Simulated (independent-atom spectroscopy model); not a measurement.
Data sheet for NiCN₂ from an independent-atom model

Density 4.106 g/cm³ (from a cell in the Crystallography Open Database); formula mass 98.7 g/mol; mass fractions Ni 59.5 %, C 12.2 %, N 28.4 %.

**Electron mean free paths.** Computed with TPP-2M (inelastic) and free-atom Dirac partial waves (elastic, transport); the effective attenuation length for overlayers is L = λ(1 − 0.738 ω) with albedo ω = λ/(λ + λ_tr). The TPP-2M gap parameter is set to 0, which shortens the paths if the solid is an insulator. Both formulas are extrapolated above 2 keV.

TPP-2M valence count per formula unit: 24; free-electron plasmon energy 28.8 eV.

| energy (eV) | inelastic λ (nm) | elastic (nm) | transport (nm) | albedo | attenuation length (nm) |
| --- | --- | --- | --- | --- | --- |
| 300 | 0.957 | 0.565 | 1.85 | 0.341 | 0.716 |
| 348 | 1.05 | 0.620 | 2.22 | 0.321 | 0.800 |
| 500 | 1.33 | 0.776 | 3.42 | 0.280 | 1.06 |
| 1000 | 2.21 | 1.23 | 8.75 | 0.201 | 1.88 |
| 3000 | 5.26 | 2.73 | 45.5 | 0.104 | 4.85 |
| 6360 | 9.80 | 4.87 | 152 | 0.061 | 9.37 |
| 8000 | 11.9 | 5.84 | 221 | 0.051 | 11.5 |
| 10000 | 14.4 | 6.97 | 319 | 0.043 | 13.9 |

**X-ray optical constants.** Calculated from Henke scattering factors for independent atoms, n = 1 − δ + iβ; rough below about 100 eV and near edges. The attenuation length counts photoabsorption alone, and no critical angle is given where β exceeds 0.3 δ.

| hν (eV) | δ | β | attenuation length (μm) | critical angle (°) |
| --- | --- | --- | --- | --- |
| 60 | 8.076e-02 | 4.959e-02 | 0.0332 | – |
| 91.84 | 4.496e-02 | 2.804e-02 | 0.0383 | – |
| 392.4 | 3.386e-03 | 1.010e-03 | 0.249 | 4.72 |
| 1253.6 | 5.073e-04 | 1.460e-04 | 0.539 | 1.83 |
| 1486.7 | 3.733e-04 | 8.035e-05 | 0.826 | 1.57 |
| 1740 | 2.762e-04 | 4.574e-05 | 1.24 | 1.35 |
| 2984.3 | 9.370e-05 | 6.366e-06 | 5.19 | 0.784 |
| 6050 | 2.218e-05 | 4.550e-07 | 35.8 | 0.382 |
| 6930.3 | 1.674e-05 | 2.711e-07 | 52.5 | 0.331 |
| 16000 | 3.262e-06 | 8.927e-08 | 69.1 | 0.146 |
| 17100 | 2.857e-06 | 6.936e-08 | 83.2 | 0.137 |

The total electron density is 1.20 per Å³.

**Photon attenuation.** Mixture-rule values, computed from tabulated elemental coefficients (Elam et al. 2002): photoabsorption, coherent and incoherent scattering.

```
hν (keV)  μ/ρ (cm²/g)  half-value layer (mm)  photo (%)  coherent (%)  incoherent (%)
       5        117.8                 0.0143       98.4           1.6             0.1
   17.48        28.03                 0.0602       97.9           1.6             0.5
    21.6        15.66                  0.108       96.9           2.2             0.9
      40        2.825                  0.598       90.1           4.7             5.2
   122.1       0.2389                   7.07       36.3           8.1            55.6
   140.5       0.2000                   8.44       28.2           7.4            64.3
     185       0.1530                   11.0       15.9           5.8            78.3
     200       0.1440                   11.7       13.4           5.3            81.3
     356       0.1025                   16.5        3.5           2.4            94.1
     410      0.09565                   17.6        2.5           2.0            95.5
```

**Photoelectron survey.** Simulated survey. Each area is atoms × Dirac-Hartree-Slater cross section × dipole angular factor (unpolarised light) × TPP-2M mean free path, with flat transmission and tabulated elemental binding energies, so there are no chemical shifts. The TPP-2M gap parameter is set to 0, which shortens the paths if the solid is an insulator. At this photon energy non-dipole terms are ignored and TPP-2M is extrapolated. Listed are full shells bound by more than 14 eV, with kinetic energy above 150 eV and area above 1 % of the strongest (a doublet is listed only if both partners pass the cuts on binding and kinetic energy, and then whole if its stronger partner passes 1 %); Auger lines and the 2s levels of N, O and F are left out, and shallow levels are bands in real solids.

Conditions: photon energy 2984.3 eV, 54.7° between source and analyser.

| binding energy (eV) | assignment | relative intensity |
| --- | --- | --- |
| 66.2 | Ni 3p3/2 | 14.8 |
| 68.0 | Ni 3p1/2 | 7.8 |
| 110.8 | Ni 3s | 14.3 |
| 284.2 | C 1s | 7.8 |
| 401.6 | N 1s | 28.3 |
| 852.7 | Ni 2p3/2 | 100.0 |
| 870.0 | Ni 2p1/2 | 52.4 |
| 1008.6 | Ni 2s | 69.8 |
